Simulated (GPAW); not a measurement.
# Cs2O (P1) in GPAW: single point with PBE

Aim: the single point of Cs2O with PBE.

Program: GPAW 26.7.0. These are calculated values, not measurements. Logs are shortened: lines on timing, memory, paths and dates and some standing lists are left out, and cuts for length are marked. The log counts tension as positive stress, the text compression.

## Step 1: The cell of the first run

The typed cell holds 3 atoms: a = 6.790 Å, b = 6.790 Å, c = 6.790 Å, α = 36.53°, β = 36.53°, γ = 36.53°.

## Step 2: Single point, PBE (atoms moved at random, drawn with an rms of 0.05 Å)

File run.py:

```python
from ase.dft.bandgap import bandgap
from ase.io import read, write
from ase.units import GPa
from gpaw import GPAW, PW

atoms = read('POSCAR')

calc = GPAW(mode=PW(800),
            xc='PBE',
            kpts={'size': (7, 7, 7), 'gamma': True},
            occupations={'name': 'fermi-dirac', 'width': 0.05},
            nbands=22,
            convergence={'density': 1e-05, 'energy': 1e-05},
            maxiter=150,
            txt='gpaw.txt')
atoms.calc = calc
energy = atoms.get_potential_energy()
forces = atoms.get_forces()
stress = atoms.get_stress()
calc.write('gs.gpw')
write('result.traj', atoms)
print(f'Energy: {energy:.6f} eV')
print('Forces (eV/A):')
print(forces.round(4))
print('Stress (GPa):', (stress / GPa).round(3))
print('Fermi level:', round(calc.get_fermi_level(), 4), 'eV')
print(f'Gap: {bandgap(calc)[0]:.4f} eV, direct: {bandgap(calc, direct=True)[0]:.4f} eV')
```

File POSCAR:

```
Cs2O
1.0
    2.1280000000      1.2286013728      6.3300000000
   -2.1280000000      1.2286013728      6.3300000000
    0.0000000000     -2.4572027457      6.3300000000
Cs O
2 1
Direct
    0.7473290000      0.7435780000      0.7399520000
    0.2577220000      0.2671920000      0.2455420000
   -0.0037470000      0.0082910000     -0.0001260000
```

Potentials or basis: GPAW PAW data sets (gpaw-data 1.2.1), pw.

On the command line:

```sh
OMP_NUM_THREADS=1 python run.py
```

gpaw.txt:

```text
__  _  _
 | _ |_)|_||  |
 |__||  | ||/\| - 26.7.0

Input parameters:
  mode=PW(ecut=800.0),
  convergence={'density': 1e-05, 'energy': 1e-05},
  kpts=MonkhorstPack(size=(7, 7, 7), gamma=True),
  maxiter=150,
  nbands=22,
  occupations=Occupations(name='fermi-dirac', width=0.05),
  xc=XC(name='PBE')

Diagonalizing LCAO Hamiltonian
Converting LCAO to pw mode

       Cs

       Cs

       O

Atoms  # Å, Bohr magnetons
|   | symbol |         x |        y |         z |    initial magnetic moments |
|---|--------|-----------|----------|-----------|-----------------------------|
| 0 |     Cs |  0.007982 | 0.013518 | 14.121337 | ( 0.0000,  0.0000,  0.0000) |
| 1 |     Cs | -0.020152 | 0.041564 |  4.876986 | ( 0.0000,  0.0000,  0.0000) |
| 2 |      O | -0.025617 | 0.005892 |  0.027966 | ( 0.0000,  0.0000,  0.0000) |

Unit cell  # Å
| periodic |         x |         y |        z |  lengths |    angles |
|----------|-----------|-----------|----------|----------|-----------|
|      yes |  2.128000 |  1.228601 | 6.330000 | 6.790195 | 36.527664 |
|      yes | -2.128000 |  1.228601 | 6.330000 | 6.790195 | 36.527664 |
|      yes |  0.000000 | -2.457203 | 6.330000 | 6.790195 | 36.527664 |

Number of symmetries: 1
Symmetry operations  # r_c * U_cc + t_c -> r_c
|   | kind |            matrix            |
|---|------|------------------------------|
| 0 |  E   |  1, 0, 0,  0, 1, 0,  0, 0, 1 |

BZ-sampling:
  Number of BZ points: 343
  Number of IBZ points: 172

  Monkhorst-Pack size: [7, 7, 7]
  Monkhorst-Pack shift: [0, 0, 0]

K-points  # in reciprocal-cell coordinates
|     |                                coordinates |     weight |
|-----|--------------------------------------------|------------|
|   0 | (  0.00000000,   0.00000000,   0.00000000) | 0.00291545 |
|   1 | (  0.00000000,   0.00000000,   0.14285714) | 0.00583090 |
|   2 | (  0.00000000,   0.00000000,   0.28571429) | 0.00583090 |
|   3 | (  0.00000000,   0.00000000,   0.42857143) | 0.00583090 |
|   4 | (  0.00000000,   0.14285714,  -0.42857143) | 0.00583090 |
|   5 | (  0.00000000,   0.14285714,  -0.28571429) | 0.00583090 |
|   6 | (  0.00000000,   0.14285714,  -0.14285714) | 0.00583090 |
|   7 | (  0.00000000,   0.14285714,   0.00000000) | 0.00583090 |
|   8 | (  0.00000000,   0.14285714,   0.14285714) | 0.00583090 |
|   9 | (  0.00000000,   0.14285714,   0.28571429) | 0.00583090 |
| ... |                                            |            |
| 171 | (  0.42857143,   0.42857143,   0.42857143) | 0.00583090 |

Plane wave coefficients: 5129
Cutoff: 800.0 eV

Spin-components: 1 (collinear spins)
Bands:           22
Projectors:      15
Spin-degeneracy: 2
Datatype:        complex128

Density:
  Valence electrons: 24.0
  Components: 1
  Grid points: [45 45 45]
  Charge: 0.0  # |e|

Potential:
  Grid points: [45 45 45]

species:
  Cs:
    name:    Caesium
    Z:       55.0
    valence: 9
    core:    46
    charge:  0.0  # [|e|]
    compensation charges:
      type: gauss
      rc: 0.33  # [Å]
      lmax: 2
    cutoffs:
      filter: 2.06  # [Å]
      core: 2.51  # [Å]
    projectors
    | kind |    occ | energy [eV] | rcut [Å] |
    |------|--------|-------------|----------|
    |   5s |  2.000 |     -26.706 |    1.164 |
    |   6s |  1.000 |      -2.085 |    1.164 |
    |   5p |  6.000 |     -13.523 |    1.058 |
    |    p |        |      13.688 |    1.058 |
    |    d |        |       0.000 |    1.058 |

    Using partial waves for Cs as LCAO basis

  O:
    name:    Oxygen
    Z:       8.0
    valence: 6
    core:    2
    charge:  0.0  # [|e|]
    compensation charges:
      type: gauss
      rc: 0.21  # [Å]
      lmax: 2
    cutoffs:
      filter: 1.17  # [Å]
      core: 0.83  # [Å]
    projectors
    | kind |    occ | energy [eV] | rcut [Å] |
    |------|--------|-------------|----------|
    |   2s |  2.000 |     -23.961 |    0.688 |
    |   2p |  4.000 |      -9.029 |    0.598 |
    |    s |        |       3.251 |    0.688 |
    |    p |        |      18.182 |    0.598 |
    |    d |        |       0.000 |    0.619 |

    Using partial waves for O as LCAO basis

Reference energy: -425641.005273  # eV

eigensolver:
  PPCG
  Converge bands: occupied
  niter=2

density mixing:
  MSR1-Mixer
  Pratt-step length: 0.05
  Maximum mixing coefficient: 0.75
  Old densities: 10
  SVD Regularization: 0.005
  Good broyden scale: 1.0
  Trust region scale: 1.0
  Backstep threshold: 4.0
  History deletion threshold: 6.0
  Fourier metric: weight=20.0, sigma=0.015

occupation numbers:
  Fermi-Dirac:
    width: 0.0500  # eV

poisson solver:
  ecut: 6400.0  # eV

xc functional:
  name: PBE with 2 nearest neighbor stencil

convergence criteria:
- Maximum integral of absolute [dens]ity change: 1e-05 electrons / valence electron
- Maximum [total energy] change in last 3 cyles: 1e-05 eV / valence electron
- Maximum integral of absolute [eigenst]ate change: 4e-08 eV^2 / valence electron
maximum number of iterations: 150

SCF iterations
|iter     | |      energy | eigst |  dens |
|---------|-|-------------|-------|-------|
|iter:   1| |  -13.828332 | +0.10 |       |
|iter:   2| |  -12.593214 | -1.91 | -0.93 |
|iter:   3| |   -9.996411 | -0.98 | -0.97 |
|iter:   4| |   -9.781868 | -1.54 | -1.25 |
|iter:   5| |   -9.767223 | -2.01 | -1.52 |
|iter:   6| |   -9.722515 | -2.49 | -1.77 |
|iter:   7| |   -9.718866 | -3.70 | -2.20 |
|iter:   8| |   -9.718809 | -4.46 | -2.84 |
|iter:   9| |   -9.718806c| -6.04 | -3.65 |
|iter:  10| |   -9.718805c| -6.83 | -3.97 |
|iter:  11| |   -9.718805c| -7.49c| -4.95 |
|iter:  12| |   -9.718805c| -8.18c| -5.01c|

Converged in 12 steps
Energy contributions relative to reference atoms: (reference = -425641.005273)

Energy contributions:
  Kinetic:          10.930358
  Coulomb:          -6.288013
  Zero:              0.164597
  External:          0.000000
  Xc:              -14.525747
  Entropy:          -0.000000
  Spinorbit:         0.000000
  ----------------------------
  Free energy:      -9.718806
  Extrapolated:     -9.718805

dipole moment: (11.340408, -6.324110, 18.417381)  # |e|*Ang

Fermi level: 6.228
Eigenvalues  # (at kpt = [0.000, 0.000, 0.000])
| band index |      eig [eV] | occ [0-2] |
|------------|---------------|-----------|
|          0 |       -16.096 |     2.000 |
|        ... |               |           |
|          4 |        -2.459 |     2.000 |
|          5 |        -2.442 |     2.000 |
|          6 |        -2.183 |     2.000 |
|          7 |        -2.176 |     2.000 |
|          8 |        -2.042 |     2.000 |
|          9 |         4.631 |     2.000 |
[... 8 lines left out ...]
|         18 |        11.629 |     0.000 |
|         19 |        13.065 |     0.000 |
|        ... |               |           |
|         21 |        13.870 |     0.000 |

Gap: 1.156 eV
Transition (v -> c):
  (s=0, k=21, n=11, [0.00, 0.43, 0.00]) -> (s=0, k=0, n=12, [0.00, 0.00, 0.00])
Direct/indirect transitions are different
Direct gap: 1.773 eV
Transition at: (s=0, k=0, n=11, [0.00, 0.00, 0.00])

Forces  # eV/Ang
|        x |        y |        z |
|----------|----------|----------|
| -0.03752 |  0.00522 |  0.16425 |  # Cs   0
|  0.00604 | -0.03425 | -0.07572 |  # Cs   1
|  0.03148 |  0.02904 | -0.08883 |  # O    2

Stress tensor  # eV/Ang^3
|         x |         y |         z |
|-----------|-----------|-----------|
| -0.006597 |  0.000030 |  0.000490 |
|  0.000030 | -0.006663 | -0.000448 |
|  0.000490 | -0.000448 | -0.010824 |

# Writing to gs.gpw (mode='')
```

Run time: 11 min. Hardware: 1 thread of Arm Neoverse V2, shared host; peak memory 0.74 GiB.

What came out:

```
Free energy            : -9.7188 eV
Pressure               : 1.3 GPa
Largest force          : 0.169 eV/Å
Band gap on the k mesh : 1.16 eV, indirect (least direct gap 1.77 eV)
```

Forces in eV/Å, atoms in the order of the input:
```
Cs  -0.038  0.005  0.164
Cs   0.006 -0.034 -0.076
O    0.031  0.029 -0.089
```

Stress tensor (GPa, compression positive):
```
 1.06  0.00 -0.08
 0.00  1.07  0.07
-0.08  0.07  1.73
```

Levels at points of the mesh, in eV from the valence-band top:
```
           k point  band 8  band 9  band 10  band 11  band 12  band 13  band 14  band 15  band 16  band 17
(0.00, 0.00, 0.00)   -7.73   -7.60    -0.93    -0.62    -0.62     1.16     3.66     4.73     4.73     5.89
```

Caveat: spin-orbit coupling is left out, which moves the levels of the heavy elements; an odd mesh through Γ misses points on the zone boundary, where band edges often lie; the program warned that so skewed a cell can give wrong results.
